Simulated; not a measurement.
**InAs: how the free axis answers a strain**

InAs, P6_3mc, a = 4.295 Å, c = 7.058 Å. This isn't the usual stable structure of the compound. The program: PBEsol, PAW, 420 eV, Γ-centred 12×12×8 mesh on 4 atoms, Gaussian smearing 0.10 eV; no spin polarisation. Series: biaxial strain in the a-b plane, c and atoms relaxed; x is the strain in per cent. y is the change of c in per cent of 7.058 Å.

```tsv
x (%)	y (%)
-4.5	?
-3.0	1.77
-1.5	0.85
0.0	0.00
1.5	-0.83
3.0	-1.62
4.5	-2.41
```

Task: Fit y = c1 x + c2 x² to the other rows, say what c1 measures, and predict the missing y.

Result: Least squares on the rows shown. y = −0.5657 x + 0.007112 x². With no stress along c, c1 = −2C13/C33 = -0.566. At x = -4.5 the fit asked for gives 2.69 %. The run gave 2.72 %, so the fit is 0.03 % too low, a small miss on the scale of the series.

Run times: 7 of the runs behind this (inputs of 4 atoms) needed 31 s to 3.4 min of wall time each (median 2.7 min), on one thread of Arm Neoverse V1. The hosts were shared, and the program was a development build.
